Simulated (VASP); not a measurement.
# MgO2 (Pa-3) in VASP: a series of runs

The runs below take MgO2 through relaxation of cell and atoms, single point, with rev-vdW-DF2, PBE.

Everything below comes from runs of VASP 6.6.1. Logs are shortened: lines on timing, memory, paths and dates and some standing lists are left out, and cuts for length are marked.

### 1 The structure

Symmetry: Pa-3, No. 205, cubic system. Conventional cell: a = 4.829 Å, b = 4.829 Å, c = 4.829 Å, α = 90.00°, β = 90.00°, γ = 90.00°. Around Mg (site symmetry -3) lie 6 O at 2.07 Å. O (site symmetry 3) has 1 O at 1.50 Å as nearest neighbours.

The cell is a database's computed one.

### 2 Relaxation of cell and atoms, rev-vdW-DF2

INCAR reads:

```
PREC     = Accurate       # precision mode
ENCUT    = 600            # plane-wave cutoff, eV
EDIFF    = 1E-6           # SCF threshold, eV
ISMEAR   = -1             # smearing method
SIGMA    = 0.05           # smearing width, eV
LREAL    = F              # projectors in reciprocal space
LASPH    = T              # aspherical terms in the spheres
NELM     = 60             # most SCF steps
ALGO     = Normal         # electronic algorithm
ISIF     = 3              # what is computed and relaxed
LWAVE    = F              # write WAVECAR
LCHARG   = F              # write CHGCAR
GGA      = MK             # functional
LUSE_VDW = T            
AGGAC    = 0.0          
PARAM1   = 0.1234       
PARAM2   = 0.711357     
ZAB_VDW  = -1.8867      
IBRION   = 2              # ionic algorithm
NSW      = 60             # ionic steps
EDIFFG   = -0.01          # ionic threshold
```

KPOINTS reads:

```
regular mesh
0
Gamma
  6 6 6
```

POSCAR reads:

```
MgO2
1.0
    4.8286124700      0.0000000000      0.0000000000
    0.0000000000      4.8286124700      0.0000000000
    0.0000000000      0.0000000000      4.8286124700
Mg O
4 8
Direct
    0.0000000000      0.0000000000      0.0000000000
    0.5000000000      0.0000000000      0.5000000000
    0.5000000000      0.5000000000      0.0000000000
    0.0000000000      0.5000000000      0.5000000000
    0.5894244400      0.9105755600      0.0894244400
    0.9105755600      0.0894244400      0.5894244400
    0.0894244400      0.5894244400      0.9105755600
    0.4105755600      0.4105755600      0.4105755600
    0.5894244400      0.5894244400      0.5894244400
    0.9105755600      0.4105755600      0.0894244400
    0.0894244400      0.9105755600      0.4105755600
    0.4105755600      0.0894244400      0.9105755600
```

Potentials or basis: VASP PAW PBE potentials, release 64 (Mg, O).

On the command line:

```console
> cat potpaw_PBE.64/Mg/POTCAR potpaw_PBE.64/O/POTCAR > POTCAR
> mpirun -np 1 vasp_std > vasp.out
```

OUTCAR:

```text
PREC = Accurate
   ENCUT = 600
   EDIFF = 1E-6
   ISMEAR = -1
   LREAL = F
   LASPH = T
   NELM = 60
   ISIF = 3
   GGA = MK
   IBRION = 2
   NSW = 60
   EDIFFG = -0.01

 ion  position               nearest neighbor table
   1  0.000  0.000  0.000-   5 2.07   6 2.07   7 2.07  10 2.07  11 2.07  12 2.07   2 3.41   3 3.41
                             4 3.41   2 3.41   4 3.41   3 3.41   4 3.41   4 3.41   2 3.41   3 3.41
   2  0.500  0.000  0.500-   5 2.07   6 2.07   8 2.07   9 2.07  11 2.07  12 2.07   1 3.41   3 3.41
                             4 3.41   1 3.41   3 3.41   3 3.41   4 3.41   3 3.41   1 3.41   4 3.41
   3  0.500  0.500  0.000-   5 2.07   7 2.07   8 2.07   9 2.07  10 2.07  12 2.07   1 3.41   2 3.41
                             4 3.41   2 3.41   4 3.41   1 3.41   2 3.41   2 3.41   1 3.41   4 3.41
   4  0.000  0.500  0.500-   6 2.07   7 2.07   8 2.07   9 2.07  10 2.07  11 2.07   1 3.41   2 3.41
                             3 3.41   1 3.41   3 3.41   1 3.41   2 3.41   1 3.41   2 3.41   3 3.41
   5  0.589  0.911  0.089-  12 1.50   2 2.07   3 2.07   1 2.07
   6  0.911  0.089  0.589-  11 1.50   2 2.07   4 2.07   1 2.07
   7  0.089  0.589  0.911-  10 1.50   3 2.07   4 2.07   1 2.07
   8  0.411  0.411  0.411-   9 1.50   3 2.07   4 2.07   2 2.07
   9  0.589  0.589  0.589-   8 1.50   3 2.07   4 2.07   2 2.07
  10  0.911  0.411  0.089-   7 1.50   3 2.07   4 2.07   1 2.07
  11  0.089  0.911  0.411-   6 1.50   2 2.07   4 2.07   1 2.07
  12  0.411  0.089  0.911-   5 1.50   2 2.07   3 2.07   1 2.07

  LATTYP: Found a simple cubic cell.
 ALAT       =     4.8286124700

  Lattice vectors:

 A1 = (   4.8286124700,   0.0000000000,   0.0000000000)
 A2 = (   0.0000000000,   4.8286124700,   0.0000000000)
 A3 = (   0.0000000000,   0.0000000000,   4.8286124700)

Analysis of symmetry for initial positions (statically):
=====================================================================
 Subroutine PRICEL returns:
 Original cell was already a primitive cell.

 Routine SETGRP: Setting up the symmetry group for a
 simple cubic supercell.

 Subroutine GETGRP returns: Found 24 space group operations
 (whereof  6 operations were pure point group operations)
 out of a pool of 48 trial point group operations.

The static configuration has the point symmetry S_6 .
 The point group associated with its full space group is T_h .

Analysis of symmetry for dynamics (positions and initial velocities):
=====================================================================
 Subroutine PRICEL returns:
 Original cell was already a primitive cell.

 Routine SETGRP: Setting up the symmetry group for a
 simple cubic supercell.

 Subroutine GETGRP returns: Found 24 space group operations
 (whereof  6 operations were pure point group operations)
 out of a pool of 48 trial point group operations.

The dynamic configuration has the point symmetry S_6 .
 The point group associated with its full space group is T_h .

 Subroutine INISYM returns: Found 24 space group operations
 (whereof  6 operations are pure point group operations),
 and found     1 'primitive' translations

----------------------------------------------------------------------------------------

                                     Primitive cell

  volume of cell :     112.5815

  direct lattice vectors                    reciprocal lattice vectors
     4.828612470  0.000000000  0.000000000     0.207098831  0.000000000  0.000000000
     0.000000000  4.828612470  0.000000000     0.000000000  0.207098831  0.000000000
     0.000000000  0.000000000  4.828612470     0.000000000  0.000000000  0.207098831

  length of vectors
     4.828612470  4.828612470  4.828612470     0.207098831  0.207098831  0.207098831

  position of ions in fractional coordinates (direct lattice)
     0.000000000  0.000000000  0.000000000
     0.500000000  0.000000000  0.500000000
     0.500000000  0.500000000  0.000000000
     0.000000000  0.500000000  0.500000000
     0.589424440  0.910575560  0.089424440
     0.910575560  0.089424440  0.589424440
     0.089424440  0.589424440  0.910575560
     0.410575560  0.410575560  0.410575560
     0.589424440  0.589424440  0.589424440
     0.910575560  0.410575560  0.089424440
     0.089424440  0.910575560  0.410575560
     0.410575560  0.089424440  0.910575560

  ion indices of the primitive-cell ions
   primitive index   ion index
                 1           1
                 2           2
                 3           3
                 4           4
                 5           5
                 6           6
                 7           7
                 8           8
                 9           9
                10          10
                11          11
                12          12

----------------------------------------------------------------------------------------

 KPOINTS: regular mesh

Automatic generation of k-mesh.
 Grid dimensions read from file:
 generate k-points for:    6    6    6

 Generating k-lattice:

  Cartesian coordinates                     Fractional coordinates (reciprocal lattice)
     0.034516472  0.000000000  0.000000000     0.166666667  0.000000000  0.000000000
     0.000000000  0.034516472  0.000000000     0.000000000  0.166666667  0.000000000
     0.000000000  0.000000000  0.034516472     0.000000000  0.000000000  0.166666667

  Length of vectors
     0.034516472  0.034516472  0.034516472

  Shift w.r.t. Gamma in fractional coordinates (k-lattice)
     0.000000000  0.000000000  0.000000000

 Subroutine IBZKPT returns following result:
 ===========================================

 Found     24 irreducible k-points:

 Following reciprocal coordinates:
            Coordinates               Weight
  0.000000  0.000000  0.000000      1.000000
  0.166667  0.000000  0.000000      6.000000
  0.333333  0.000000  0.000000      6.000000
  0.500000  0.000000  0.000000      3.000000
  0.166667  0.166667  0.000000     12.000000
  0.333333  0.166667  0.000000     12.000000
[... 16 lines left out ...]
  0.500000  0.500000  0.333333      6.000000
  0.500000  0.500000  0.500000      1.000000
   k-points           NKPTS =     24   k-points in BZ     NKDIM =     24   number of bands    NBANDS=     35
   number of dos      NEDOS =    301   number of ions     NIONS =     12
   total plane-waves  NPLWV =  64000
   dimension x,y,z NGX =    40 NGY =   40 NGZ =   40
   dimension x,y,z NGXF=    80 NGYF=   80 NGZF=   80
   ions per type =               4   8
   NGX,Y,Z   is equivalent  to a cutoff of  13.77, 13.77, 13.77 a.u.
   NGXF,Y,Z  is equivalent  to a cutoff of  27.54, 27.54, 27.54 a.u.
 SYSTEM =  unknown system
   PREC   = accura    normal or accurate (medium, high low for compatibility)
   ISTART =      0    job   : 0-new  1-cont  2-samecut
   ICHARG =      2    charge: 1-file 2-atom 10-const
   ISPIN  =      1    spin polarized calculation?
   LNONCOLLINEAR =      F non collinear calculations
   LSORBIT =      F    spin-orbit coupling
   LASPH  =      T    aspherical Exc in radial PAW
   ENCUT  =  600.0 eV  44.10 Ry    6.64 a.u.   9.64  9.64  9.64*2*pi/ulx,y,z
   NELM   =     60;   NELMIN=  2; NELMDL= -5     # of ELM steps
   EDIFF  = 0.1E-05   stopping-criterion for ELM
   LREAL  =      F    real-space projection
   EDIFFG = -.1E-01   stopping-criterion for IOM
   NSW    =     60    number of steps for IOM
   IBRION =      2    ionic relax: 0-MD 1-quasi-New 2-CG
   NFREE  =      1    steps in history (QN), initial steepest desc. (CG)
   ISIF   =      3    stress and relaxation
   ISYM   =      2    0-nonsym 1-usesym 2-fastsym
   POTIM  = 0.5000    time-step for ionic-motion
   TEBEG  =    0.0;   TEEND  =   0.0 temperature during run
   PSTRESS=    0.0 pullay stress
   NELECT =      56.0000    total number of electrons
   NUPDOWN=      -1.0000    fix difference up-down
   EMIN   =  10.00;   EMAX   =-10.00  energy-range for DOS
   EFERMI =   0.00;   METHOD = LEGACY
   ISMEAR =    -1;   SIGMA  =   0.05  broadening in eV -4-tet -1-fermi 0-gaus
   EFERMI_NEDOS =   21; number of points for ismear=-14 and -15
   IALGO  =     38    algorithm
   IMIX   =      4    mixing-type and parameters
     AMIX     =   0.40;   BMIX     =  1.00
     AMIX_MAG =   1.60;   BMIX_MAG =  1.00
  volume/ion in A,a.u.               =       9.38        63.31
  Fermi-wavevector in a.u.,A,eV,Ry     =   1.297125  2.451211 22.892254  1.682533
  Thomas-Fermi vector in A             =   2.428537
   LORBIT       =      0    0 simple, 1 ext, 2 COOP (PROOUT), +10 PAW based schemes
   GGA     = MK    functional components
   LHFCALC =     F    Hartree Fock is set to
   AEXX    =    0.0000 exact exchange contribution
   IVDW_NL    =     1    kernel type
   BPARAM     = 6.3000
   IVDW    =     0    specifies the selected vdW correction
   LEPSILON=     F    determine dielectric tensor
   LRPA    =     F    only Hartree local field effects (RPA)
 conjugate gradient relaxation of ions
 non-spin polarized calculation
  energy-cutoff  :      600.00
  volume of cell :      112.58
 maximum number of plane-waves:      3840
 NGX is ok and might be reduce to    40
   NGX = 19   NGY = 19   NGZ = 19

--------------------------------------- Ionic step        1  -------------------------------------------

 number of electron      55.9999988 magnetization

 Free energy of the ion-electron system (eV)
  ---------------------------------------------------
  ext. energy  EPLUGINS =         0.00000000
  ---------------------------------------------------
  free energy    TOTEN  =       -51.60379651 eV

  energy without entropy =      -51.60379651  energy(sigma->0) =      -51.60379651

------------------------ aborting loop because EDIFF is reached ----------------------------------------

  FORCE on cell =-STRESS in cart. coord.  units (eV):
  Direction    XX          YY          ZZ          XY          YZ          ZX
  --------------------------------------------------------------------------------------
  -------------------------------------------------------------------------------------
  Total        1.8425266      1.8425266      1.8425266      0.0000000      0.0000000      0.0000000
  in kB       26.2214857     26.2214857     26.2214857      0.0000000      0.0000000      0.0000000
  external PRESSURE =      26.2214857 kB  Pullay stress =       0.0000000 kB
[... 177 lines left out ...]
Total vdW correction in eV:     12.0988978

--------------------------------------- Ionic step        5  -------------------------------------------

 number of electron      55.9999981 magnetization

 Free energy of the ion-electron system (eV)
  ---------------------------------------------------
  ext. energy  EPLUGINS =         0.00000000
  ---------------------------------------------------
  free energy    TOTEN  =       -51.62113169 eV

  energy without entropy =      -51.62113169  energy(sigma->0) =      -51.62113169

 E-fermi :   3.7477     XC(G=0): -10.8702

 val. band max:        2.6192333072   @ k =   0.0000   0.0000   0.0000
 cond. band min:       6.4367178264   @ k =   0.3333   0.1667   0.1667
 fundamental gap:      3.8174845192
 Fermi energy:         3.7477171347

 k-point     1 :       0.0000    0.0000    0.0000
  band No.  band energies     occupation
      1     -18.1789      2.00000
      2     -17.3728      2.00000
      3     -17.3728      2.00000
      4     -17.3728      2.00000
      5     -11.9972      2.00000
      6     -11.9972      2.00000
[... 940 lines left out ...]
  FREE ENERGIE OF THE ION-ELECTRON SYSTEM (eV)
  ---------------------------------------------------
  free  energy   TOTEN  =       -51.6211316921 eV

  energy  without entropy=      -51.6211316921  energy(sigma->0) =      -51.62113169

Total vdW correction in eV:     12.0946611

 reached required accuracy - stopping structural energy minimisation
```

Run time: 4.6 min. Hardware: 1 thread of Intel Xeon 6975P-C (Granite Rapids), shared host; peak memory 0.63 GiB.

What came out:

- Free energy: -51.6211 eV
- Relaxed volume: 9.53 Å³/atom
- Relaxed cell: a = 4.855 Å, b = 4.855 Å, c = 4.855 Å, α = 90.00°, β = 90.00°, γ = 90.00°
- Space group after relaxing (to 0.05 Å): Pa-3 (No. 205)
- Energy gained by relaxing: 1.4 meV/atom
- Ionic steps: 5
- Pressure after relaxing: 0.0 GPa
- Largest force after relaxing: 0.006 eV/Å
- Band gap on the k mesh: 3.82 eV, indirect (least direct gap 3.94 eV)

Forces in eV/Å, atoms in the order of the input:
```
Mg   0.000  0.000  0.000
Mg   0.000  0.000  0.000
Mg   0.000  0.000  0.000
Mg   0.000  0.000  0.000
O   -0.004  0.004 -0.004
O    0.004 -0.004 -0.004
O   -0.004 -0.004  0.004
O    0.004  0.004  0.004
O   -0.004 -0.004 -0.004
O    0.004  0.004 -0.004
O   -0.004  0.004  0.004
O    0.004 -0.004  0.004
```

Step by step:
```
step  energy change (eV)  largest force (eV/Å)  pressure (GPa)  volume (Å³)
   1              0.0000                0.2341            2.62       112.58
   2             -0.0005                0.3935           -1.42       115.10
   3             -0.0153                0.0968            0.59       113.83
   4             -0.0173                0.0137           -0.15       114.54
   5             -0.0173                0.0063           -0.01       114.41
```

Final structure:
```yaml
crystal:
  lattice:
    - [4.85467, 0.00000, 0.00000]
    - [0.00000, 4.85467, 0.00000]
    - [0.00000, 0.00000, 4.85467]
  atoms:
    - { symbol: Mg, position: [0.00000, 0.00000, 0.00000] }
    - { symbol: Mg, position: [0.50000, 0.00000, 0.50000] }
    - { symbol: Mg, position: [0.50000, 0.50000, 0.00000] }
    - { symbol: Mg, position: [0.00000, 0.50000, 0.50000] }
    - { symbol: O, position: [0.58977, 0.91023, 0.08977] }
    - { symbol: O, position: [0.91023, 0.08977, 0.58977] }
    - { symbol: O, position: [0.08977, 0.58977, 0.91023] }
    - { symbol: O, position: [0.41023, 0.41023, 0.41023] }
    - { symbol: O, position: [0.58977, 0.58977, 0.58977] }
    - { symbol: O, position: [0.91023, 0.41023, 0.08977] }
    - { symbol: O, position: [0.08977, 0.91023, 0.41023] }
    - { symbol: O, position: [0.41023, 0.08977, 0.91023] }
```

Levels at points of the mesh, in eV from the valence-band top:
```csv
k point,band 24,band 25,band 26,band 27,band 28,band 29,band 30,band 31,band 32,band 33
"(0.00, 0.00, 0.00)",-0.48,-0.48,-0.48,0.00,0.00,4.40,4.41,4.41,4.41,6.52
"(0.50, 0.00, 0.00)",-0.85,-0.70,-0.70,-0.12,-0.12,3.87,3.87,4.28,4.28,8.76
"(0.50, 0.50, 0.00)",-0.66,-0.48,-0.48,-0.48,-0.48,4.07,4.07,4.07,4.07,9.56
"(0.50, 0.50, 0.50)",-0.72,-0.56,-0.56,-0.56,-0.56,4.35,4.35,4.35,4.35,9.49
```

Caveat: the PAW data sets were made with another functional, which shifts forces and pressure a little. A k mesh can miss the band edges.

(Part 1 of 2 ends here.)
